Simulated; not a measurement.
# ZnB2H8: the cost of one run

Program: an electronic-structure code. Level of theory: DFT, PBE, plane-wave PAW, default files, scalar-relativistic, as far as a step names no other. These are calculated values, not measurements.

### 1 Starting point

It takes space group Pmc2_1 (No. 26, orthorhombic). The conventional cell has a = 4.204 Å, b = 5.619 Å, c = 8.002 Å, α = 90.00°, β = 90.00°, γ = 90.00°. Around Zn (site symmetry m) lie 8 H at 1.83 to 2.22 Å and 4 B at 2.30 to 2.40 Å. B (site symmetry m) has 4 H at 1.19 to 1.24 Å as nearest neighbours. B (site symmetry m) has 4 H at 1.21 to 1.24 Å as nearest neighbours. H (site symmetry m) has 1 B at 1.22 Å as nearest neighbours. H (site symmetry 1) has 1 B at 1.24 Å as nearest neighbours. H (site symmetry 1) has 1 B at 1.22 Å as nearest neighbours. H (site symmetry m) is surrounded by 1 B at 1.21 Å. H (site symmetry m) has 1 B at 1.24 Å as nearest neighbours. Only part of the 9 independent sites is listed.

Structure file:

```
Zn B H
1.0
     4.20355    0.00000    0.00000
     0.00000    5.61882    0.00000
     0.00000    0.00000    8.00221
Zn B H
2 4 16
Direct
  0.00000 0.30150 0.01019
  0.00000 0.69850 0.51019
  0.50000 0.89590 0.47246
  0.00000 0.53564 0.24642
  0.00000 0.46436 0.74642
  0.50000 0.10410 0.97246
  0.50000 0.30803 0.92157
  0.72340 0.06445 0.07073
  0.75245 0.48065 0.17780
  0.00000 0.24872 0.75384
  0.00000 0.42391 0.37957
  0.24755 0.48065 0.17780
  0.27660 0.06445 0.07073
  0.00000 0.75128 0.25384
  0.50000 0.03503 0.35995
  0.24755 0.51935 0.67780
  0.50000 0.96497 0.85995
  0.50000 0.69197 0.42157
  0.00000 0.57609 0.87957
  0.72340 0.93555 0.57073
  0.27660 0.93555 0.57073
  0.75245 0.51935 0.67780
```

### 2 Single point at the given positions

File input.yaml:

```yaml
crystal:
  lattice:
    - [4.20355101, 0.0, 0.0]
    - [0.0, 5.61882269, 0.0]
    - [0.0, 0.0, 8.0022105]
  atoms:
    - { symbol: Zn, position: [0.0, 0.3014988, 0.01018612] }
    - { symbol: Zn, position: [0.0, 0.6985012, 0.51018612] }
    - { symbol: B, position: [0.5, 0.89590039, 0.47245564] }
    - { symbol: B, position: [0.0, 0.53564403, 0.24642414] }
    - { symbol: B, position: [0.0, 0.46435597, 0.74642414] }
    - { symbol: B, position: [0.5, 0.10409961, 0.97245564] }
    - { symbol: H, position: [0.5, 0.30802779, 0.92157038] }
    - { symbol: H, position: [0.72339772, 0.06445325, 0.07072809] }
    - { symbol: H, position: [0.75245038, 0.48064915, 0.1777962] }
    - { symbol: H, position: [0.0, 0.24872016, 0.75384098] }
    - { symbol: H, position: [0.0, 0.42391175, 0.37957196] }
    - { symbol: H, position: [0.24754962, 0.48064915, 0.1777962] }
    - { symbol: H, position: [0.27660228, 0.06445325, 0.07072809] }
    - { symbol: H, position: [0.0, 0.75127984, 0.25384098] }
    - { symbol: H, position: [0.5, 0.03502812, 0.35994621] }
    - { symbol: H, position: [0.24754962, 0.51935085, 0.6777962] }
    - { symbol: H, position: [0.5, 0.96497188, 0.85994621] }
    - { symbol: H, position: [0.5, 0.69197221, 0.42157038] }
    - { symbol: H, position: [0.0, 0.57608825, 0.87957196] }
    - { symbol: H, position: [0.72339772, 0.93554675, 0.57072809] }
    - { symbol: H, position: [0.27660228, 0.93554675, 0.57072809] }
    - { symbol: H, position: [0.75245038, 0.51935085, 0.6777962] }
kpoints:
  mp_grid: { grid: [7, 5, 4] }
scf:
  occupations: { method: fermi_dirac, width: 0.02 }
hamiltonian:
  xc: pbe
  pseudopotentials: { kind: paw }
output:
  forces: true
  stress: true
  populations: true
  efg:
    quadrupole_moments_barn: { Zn: 0.122, B: 0.04059, H: 0.00285783 }
    contact_densities: true
```

Run with:

```
dft run input.yaml --threads 1 --pin off --max-ram 2560MiB --backend cpu --events-out ev --progress --plain --runs-dir out
```

**Question.** How long does this run take on 1 thread of Intel Xeon Platinum 8375C at 2.90GHz (Ice Lake), shared host, and how much memory does it need?

About 28 s, with a peak of 0.61 GiB.
